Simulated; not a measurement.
Here is a calculation.

The input input.yaml:

```yaml
crystal:
  lattice:
    - [0.0, 2.625, 2.625]
    - [2.625, 0.0, 2.625]
    - [2.625, 2.625, 0.0]
  atoms:
    - { symbol: Zr, position: [0.0, 0.0, 0.0] }
    - { symbol: S, position: [0.5, 0.5, 0.5] }
kpoints:
  mp_grid: { grid: [9, 9, 9] }
scf:
  occupations: { method: gaussian, width: 0.026 }
hamiltonian:
  xc: pbe
  pseudopotentials: { kind: all_electron, lapw: { basis_error: 0.001 } }
output:
  forces: true
  stress: true
  eigenvalues: true
```

Potentials or basis: all-electron LAPW, scalar-relativistic.

Command:

```bash
$ dft run input.yaml --threads 1 --pin off --max-ram 3072MiB --backend cpu --events-out ev --progress --plain --runs-dir out
```

(1) What does it give for the pressure?

(2) Estimate the band gap on the k mesh.

Results:

(1) -1.7 GPa.

(2) none (metal or under the smearing width).

Cost: the PBE single point behind this (2 atoms in its input) took 4.7 s (wall time) on one thread of Arm Neoverse V2, with a peak memory of 0.27 GiB. The host was shared, and the program was a development build.
